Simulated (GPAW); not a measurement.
Crystal: Pb.

```
Pb
1.0
     0.00000    2.47502    2.47502
     2.47502    0.00000    2.47502
     2.47502    2.47502    0.00000
Pb
1
Cartesian
  0.0000 0.0000 0.0000
```

* Program: GPAW 26.7.0
* Task: relaxation of cell and atoms
* Functional: PBE
* Potentials or basis: GPAW PAW data sets (gpaw-data 1.2.1)
* Cutoff: 600 eV
* Basis: pw
* k mesh: 9 × 9 × 9
* Occupations: fermi-dirac, width 0.05 eV
* Spin: no spin polarisation

At the start: pressure 2.0 GPa; volume 30.32 Å³/atom.

**Question.** How do energy, volume and symmetry change on relaxing?

**Answer.** Over 9 steps the energy falls by 8.0 meV/atom and the volume is 31.76 Å³/atom (+4.7 %); space group Fm-3m (No. 225, to 0.05 Å).

The path:
```
step  energy change (eV)  largest force (eV/Å)  pressure (GPa)  volume (Å³)
   1              0.0000                0.0000            2.01        30.32
   2             -0.0037                0.0000            1.44        30.67
   3             -0.0074                0.0000            0.54        31.28
   4             -0.0076                0.0000           -0.39        32.00
   5             -0.0077                0.0000           -0.37        31.99
   6             -0.0078                0.0000           -0.33        31.95
   7             -0.0078                0.0000           -0.26        31.90
   8             -0.0079                0.0000           -0.18        31.83
   9             -0.0080                0.0000           -0.09        31.76
```

Final structure:
```cif
data_structure
_symmetry_space_group_name_H-M 'P 1'
_symmetry_Int_Tables_number 1
_cell_length_a 3.5547
_cell_length_b 3.5547
_cell_length_c 3.5547
_cell_angle_alpha 60.000
_cell_angle_beta 60.000
_cell_angle_gamma 60.000
_cell_volume 31.76
loop_
_atom_site_label
_atom_site_type_symbol
_atom_site_fract_x
_atom_site_fract_y
_atom_site_fract_z
_atom_site_occupancy
Pb1 Pb 0.00000 0.00000 0.00000 1
```

The cell as given is a measured one (30.32 Å³/atom); PBE puts the equilibrium volume +4.7 % from it, thermal expansion not counted.

Caveat: the real-space grid changes only in steps as the cell moves.

Timing: the PBE cell relaxation behind this took 75 s of wall time on one thread of Arm Neoverse V1. The host was shared with other jobs.
